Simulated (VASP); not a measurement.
## YCuO2 under changes of volume

One of the cells (15.616 Å³/atom); the others are scaled copies at fixed shape and fractional positions:

```xyz
4
Lattice="1.7770 1.0260 5.7103 -1.7770 1.0260 5.7103 0.0000 -2.0519 5.7103" Properties=species:S:1:pos:R:3 pbc="T T T"
Y     0.0000    0.0000    8.5655
Cu    0.0000    0.0000    0.0000
O     0.0000    0.0000   15.3075
O     0.0000    0.0000    1.8234
```

The cell comes from a database or a generator and needn't be the stable form of this composition.

* Program: VASP 6.6.1
* Functional: PBE
* Potentials or basis: VASP PAW PBE potentials, release 64 (Y_sv, Cu, O)
* Cutoff: 520 eV
* k mesh: 9 × 9 × 9
* Occupations: fermi-dirac, width 0.05 eV
* Spin: no spin polarisation

| volume (Å³/atom) | energy over the lowest point (meV/atom) | pressure (GPa) | gap on the mesh (eV) | largest force (eV/Å) |
| --- | --- | --- | --- | --- |
| 14.391 | ? | ? | ? | ? |
| 14.698 | 25.10 | 8.7 | 2.80 | 0.284 |
| 15.004 | 11.31 | 5.6 | 2.80 | 0.251 |
| 15.616 | 0.00 | 0.3 | 2.68 | 0.194 |
| 15.922 | 1.41 | -2.0 | 2.61 | 0.171 |
| 16.229 | 6.90 | -4.0 | 2.53 | 0.150 |

Task: What does the run at 14.391 Å³/atom give?

Result: Energy over the lowest point 45.10 meV/atom; pressure 12.1 GPa; gap on the mesh 2.79 eV; largest force 0.322 eV/Å.

Worked out: A Birch-Murnaghan fit of order 3 (a polynomial in V^(-2/3)) to the other rows has its minimum at 15.67 Å³/atom with B0 = V·E''(V) = 119 GPa and B' = 4.5 at fixed shape and positions, which overstates the stiffness. It gives 45.23 meV/atom at 14.391 Å³/atom, against the run's 45.10, and -dE/dV = 12.3 GPa, against 12.1. A parabola through the other rows of the gap, of slope 0.323 eV per unit of ln V there, extrapolates to 2.81 eV, against the run's 2.79.

Energies are extrapolated to zero smearing.

Caveats: an odd mesh through Γ misses points on the zone boundary, where band edges often lie. Spin-orbit coupling on Y is left out.

Run times: 6 timed runs behind this (PBE equation of state; inputs of 4 atoms) took 5.3 to 8.7 min of wall time each (median 7.6 min), on one MPI rank of Intel Xeon Platinum 8488C (Sapphire Rapids). Launch command: `mpirun -np 1 vasp_std > vasp.out`. The hosts were shared with other jobs.
